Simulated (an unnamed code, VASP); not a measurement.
## HgSe in VASP and in the unnamed code

Contents of INCAR:

```
ALGO = Normal
EDIFF = 1E-8
ENCUT = 520
GGA = CA
ISIF = 2
ISMEAR = -1
LASPH = T
LCHARG = F
LEFG = T
LREAL = F
LWAVE = F
NBANDS = 16
NELM = 100
PREC = Accurate
SIGMA = 0.01
```

Contents of KPOINTS:

```
k-points
0
Gamma
  8 8 8
```

The input POSCAR:

```
HgSe
1.0
    0.0000000000      3.0360000000      3.0360000000
    3.0360000000      0.0000000000      3.0360000000
    3.0360000000      3.0360000000      0.0000000000
Hg Se
1 1
Direct
    0.0000000000      0.0000000000      0.0000000000
    0.7500000000      0.7500000000      0.7500000000
```

Input for the unnamed code:

```yaml
crystal:
  lattice:
    - [0.0, 3.036, 3.036]
    - [3.036, 0.0, 3.036]
    - [3.036, 3.036, 0.0]
  atoms:
    - { symbol: Hg, position: [0.0, 0.0, 0.0] }
    - { symbol: Se, position: [0.75, 0.75, 0.75] }
kpoints:
  mp_grid: { grid: [8, 8, 8] }
  band_path:
    path:
      - [0.0, 0.0, 0.0]
      - [-0.5, -0.5, 0.0]
      - [-0.375, -0.375, 0.25]
      - [-0.375, 0.0, 0.375]
      - [0.0, 0.0, 0.0]
      - [0.0, 0.0, 0.5]
      - [-0.5, -0.25, 0.25]
      - [-0.5, -0.5, 0.0]
    npoints: 5
scf:
  occupations: { method: fermi_dirac, width: 0.01 }
hamiltonian:
  xc: lda
  pseudopotentials: { kind: paw }
output:
  forces: true
  stress: true
  eigenvalues: true
  efg: { contact_densities: true }
```

Alike in both runs: task electric field gradients; functional LDA; k mesh 8 × 8 × 8; occupations fermi-dirac, width 0.01 eV; no spin polarisation.

|  | VASP | unnamed code |
| --- | --- | --- |
| version | VASP 6.6.1 | unnamed code |
| potentials or method | VASP PAW LDA potentials, release 64 (Hg, Se) | PAW with the unnamed code's default frozen-core files, scalar-relativistic |
| plane-wave cutoff (eV) | 520 | 420 |
| valence electrons in the cell | 18 | 36 |

VASP gave:

| Item | Value |
| --- | --- |
| pressure (GPa) | 0.3 |
| Vzz of the field gradient on the site that differs most (V/Å²) | 0.0 |

Q: What did the unnamed code give for the same quantities?

A: Pressure (GPa): -0.2; Vzz of the field gradient on the site that differs most (V/Å²): 0.0.

The two sets of potentials don't hold the same shells in valence. The unnamed code warned: «gradients_without_spin_orbit».

The runs have no spin-orbit coupling, so splittings on Hg are missing.
